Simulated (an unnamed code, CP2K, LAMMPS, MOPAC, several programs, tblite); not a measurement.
What each method gives for CdHg3Te4 (P-43m)

CdHg3Te4 (P-43m) from a database of computed structures, relaxed with r2SCAN in the unnamed code, was computed with several methods. Space group P-43m (No. 215), cubic; a = 6.571 Å in the conventional setting, 35.47 Å³ an atom. Cd is surrounded by 4 Te at 2.84 Å; Hg is surrounded by 4 Te at 2.85 Å; Te is surrounded by 1 Cd at 2.84 Å and 3 Hg at 2.85 Å. No spin polarisation and no zero-point or thermal motion.

```cif
data_structure
_symmetry_space_group_name_H-M 'P 1'
_symmetry_Int_Tables_number 1
_cell_length_a 6.5713
_cell_length_b 6.5713
_cell_length_c 6.5713
_cell_angle_alpha 90.000
_cell_angle_beta 90.000
_cell_angle_gamma 90.000
_cell_volume 283.76
loop_
_atom_site_label
_atom_site_type_symbol
_atom_site_fract_x
_atom_site_fract_y
_atom_site_fract_z
_atom_site_occupancy
Cd1 Cd 0.00000 0.00000 0.00000 1
Hg1 Hg 0.00000 0.50000 0.50000 1
Hg2 Hg 0.50000 0.00000 0.50000 1
Hg3 Hg 0.50000 0.50000 0.00000 1
Te1 Te 0.24961 0.24961 0.24961 1
Te2 Te 0.75039 0.75039 0.24961 1
Te3 Te 0.24961 0.75039 0.75039 1
Te4 Te 0.75039 0.24961 0.75039 1
```

Gaps and times are for a single point on this cell; volume and bulk modulus come from each method's own relaxation or energy curve at fixed shape, which is too stiff where a cell has free coordinates or axes. Times are rough, from shared hosts (AMD EPYC 7R43 64-Core Processor), and each method has its own mesh and cell size. A double dagger marks a value from a curve with shape and coordinates held. PM6 (MOPAC): levels, charges or heat of formation failed a check of plausibility, so no values are given. A star marks a curve whose lowest point is an end point. PM6 (MOPAC), PM7 (MOPAC), GFN1-xTB (tblite), GFN2-xTB (tblite) treat a cluster of cells at its zone centre, which samples few k points: where these miss a band edge, the gap comes out too large for that reason alone. Gaps from k meshes are read at a limited set of points (mesh, symmetry points, PBE's band edges), so each method's own least gap may be somewhat smaller. Force fields have no electrons; where one was fitted to this phase, its volume and modulus reflect the fit. xTB and the PM methods were fitted mostly to molecules, and can miss a solid's gap by electronvolts. Minimal bases can be far off for gaps. d marks a direct gap, i an indirect one (no mark: not told apart), a dash a value that wasn't computed or didn't pass its checks.

| method | kind | gap (eV) | own volume (Å³/atom) | bulk modulus (GPa) | atoms computed | processor time |
| --- | --- | --- | --- | --- | --- | --- |
| CdTeZnSeHgS0.sw (LAMMPS) | force field | – | 33.77 | 42‡ | 8 | – |
| PM6 (MOPAC) | semi-empirical | – | – | – | 64 | – |
| PM7 (MOPAC) | semi-empirical | 6.37 | 31.71*‡ | – | 64 | – |
| GFN1-xTB (tblite) | tight binding | 0.18 | – | – | 64 | – |
| light PBE (260 eV, its own mesh) | light plane-wave | 0 | – | – | 8 | 8 s |
| GFN2-xTB (tblite) | tight binding | 0.34 | – | – | 64 | – |
| PBE/SZV (CP2K) | small basis | 0 | 38.82*‡ | – | 8 | – |
| PBE | semilocal | 0 | 36.66 | 34‡ | 8 | 33 s |
| r2SCAN | semilocal | 0 | 35.47 | 40‡ | 8 | 59 s |
| PBE/DZVP (CP2K) | small basis | 0 | 37.25‡ | 34‡ | 8 | – |

Volumes against r2SCAN's: CdTeZnSeHgS0.sw (LAMMPS) -4.8 %, PBE +3.4 %.

With PBE and r2SCAN the bands overlap or touch, or nearly. Semilocal functionals can close a real gap, so this doesn't show a metal; small gaps of other methods may in turn close between the points read or with spin-orbit coupling, and the solid may be a semimetal.

Spin-orbit coupling is left out; in compounds of Pb, Bi, Tl or Hg it can lower a gap by up to about 1 eV, split its edges or invert the bands.
